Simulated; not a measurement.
# Compressing YGa: a fit and a missing row

YGa, Cmcm, a = 4.346 Å, b = 10.918 Å, c = 4.066 Å. The structure is a COD entry; whether it is the stable form wasn't checked. The program: PBE, PAW, 420 eV, Γ-centred 10×10×10 mesh on 4 atoms, Gaussian smearing 0.10 eV; no spin polarisation. Shape and atoms are relaxed at each volume; pressure is positive in compression.

| V (Å³/atom) | P (GPa) |
| --- | --- |
| 21.223 | 11.13 |
| 21.947 | ? |
| 22.670 | 4.72 |
| 23.394 | 2.17 |
| 24.117 | -0.01 |
| 24.841 | -1.87 |
| 25.564 | -3.46 |
| 26.529 | -5.22 |

Task: Take V0 = 24.117 Å³/atom, count pressures from its P0 = -0.01 GPa, fit the third-order Birch–Murnaghan form to the other rows, and predict the missing pressure.

Result: With the Eulerian strain f = ½[(V0/V)^(2/3) − 1] and y = (P − P0)/[3f(1 + 2f)^(5/2)], the form is the line y = B0 + 1.5 B0 (B0′ − 4) f. Rows (f, y): 0.04448, 67.5; 0.02106, 67.5; 0.01025, 67.4; -0.00976, 66.7; -0.01905, 66.5; -0.03079, 66.1. Means f = 0.002698, y = 66.950; Σ(Δf)² = 0.003890, ΣΔfΔy = 0.07784; the slope is their ratio. y = 66.90 + 20.01 f GPa, so B0 = 66.9 GPa and B0′ = 4 + 2 × (20.01)/(3 × 66.90) = 4.20. At V = 21.947, f = 0.03244, y = 67.55 and P = 7.68 GPa. The run gave 7.69 GPa, so the fit is 0.01 GPa too low, within the rms miss on the fitted rows (0.02 GPa).

Wall-clock times with 4 atoms in the input, where recorded: PBE fixed-volume relaxation (7 runs), 66 to 90 s each on one thread (processor not recorded); PBE cell relaxation, 2.2 min on one thread of AMD EPYC 7B13 (Zen 3). This isn't a like-for-like benchmark. Some hosts were shared with other jobs. The program was a development build.
